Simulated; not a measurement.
## Calculated gradients around a point defect for ZnS with Cu replacing Zn

Defect: Cu replacing Zn, cell charge -1, 24 atoms; a supercell of ZnS (space group P6_3mc) built from an entry of the Crystallography Open Database (COD), with all atoms left at the host's positions.

Space group P31m (No. 157); a = 6.6211, c = 12.5200 Å, γ = 120.00°.

| site | Wyckoff | site symmetry | x | y | z |
| --- | --- | --- | --- | --- | --- |
| Zn1 | 3c | ..m | 0.6667 | 0.6667 | 0.0000 |
| Zn4 | 3c | ..m | 0.6667 | 0.6667 | 0.5000 |
| Cu | 1a | 3.m | 0.0000 | 0.0000 | 0.2500 |
| Zn8 | 2b | 3.. | 0.3333 | 0.6667 | 0.2500 |
| Zn10 | 3c | ..m | 0.0000 | 0.6667 | 0.7500 |
| S13 | 3c | ..m | 0.6667 | 0.6667 | 0.1875 |
| S16 | 3c | ..m | 0.6667 | 0.6667 | 0.6875 |
| S19 | 1a | 3.m | 0.0000 | 0.0000 | 0.4375 |
| S20 | 2b | 3.. | 0.3333 | 0.6667 | 0.4375 |
| S22 | 3c | ..m | 0.0000 | 0.6667 | 0.9375 |

One atom of each set is listed.

All values are calculated (DFT, PBE, plane waves and PAW, scalar-relativistic, 420 eV cutoff, Γ-centred 3×3×2 k-points, Fermi–Dirac smearing 0.01 eV, cell charge -1), not measured.

V_zz is the principal component of the electric field gradient with the largest magnitude, η = (V_xx − V_yy)/V_zz and C_Q = eQV_zz/h.

Moments used: Q(63Cu) = -220.0 mb; Q(33S) = -69.40 mb; Q(67Zn) = 122.0 mb.

The last gradient column comes from a run on the pure host: its own cell of 8 atoms at the same lattice, PBE, 10×10×3 k-points, atoms as given. Small differences can come from the two k-meshes.

Question: List the sites by distance from the defect with their parameters.

Answer: The run is not spin-polarised.

```
site  atoms alike  distance (Å)  V_zz (10²¹ V/m²)     η  C_Q (MHz)  V_zz (η) in the pure host
  Cu            1          0.00              0.98  0.00      -5.22            Zn 0.007 (0.00)
 S13            3          2.34             -3.55  0.80       5.96               0.098 (0.00)
 S19            1          2.35             -3.33  0.00       5.59                0.18 (0.00)
 Zn8            2          3.82              1.49  0.00       4.40               0.007 (0.00)
 Zn1            3          3.83             -1.26  0.16      -3.72                0.18 (0.00)
 Zn4            3          3.83             -1.14  0.88      -3.35                0.18 (0.00)
 S16            3          5.91             -0.87  0.00       1.46               0.098 (0.00)
Zn10            3          6.64             -0.47  0.23      -1.38               0.007 (0.00)
```

The nearest sites are listed, then the nearest (where missing) and the farthest of each element: 8 of 10 sites, with |V_zz| up to 0.49 on the others.

Against the pure host, among the host's own atoms, the gradient tensor moves most on S13 at 2.34 Å, by 3.51 along its most changed direction (V_zz from 0.098 to -3.55, now along another axis); on Zn10, the farthest listed (6.64 Å), it moves by 0.48. On S13 and Zn4 the largest value lies along another axis than in the host, so the two V_zz can't be compared directly. On S19, Zn1 and S16 the defect's part outweighs the host's, and V_zz turns sign along the same axis.

The impurity has 4 S at 2.34–2.35 Å.

The defect repeats with the cell of 24 atoms, so it feels its images. Zn8 and Zn10 lie about as near to a second image as to the first, so V_zz and η there (zeros too) aren't those beside a lone defect. A uniform background compensates the cell's charge. With a gap of 0.8 eV on this mesh, small gradients can still move by 0.1 × 10²¹ V/m² or more as the k-mesh gets denser. The neighbours have not yet relaxed around the defect (largest force 0.56 eV/Å), and relaxing can change the values around it severalfold. Where η is near 1 the sign of V_zz means little.

The run took 81 s of wall time (81 s of CPU time) and 0.87 GiB at its peak, on 1 thread of Arm Neoverse V1 (aarch64; 8 cores open to the job, memory cap 3.0 GiB, no GPU), a shared host with a load of 0.8 a core.
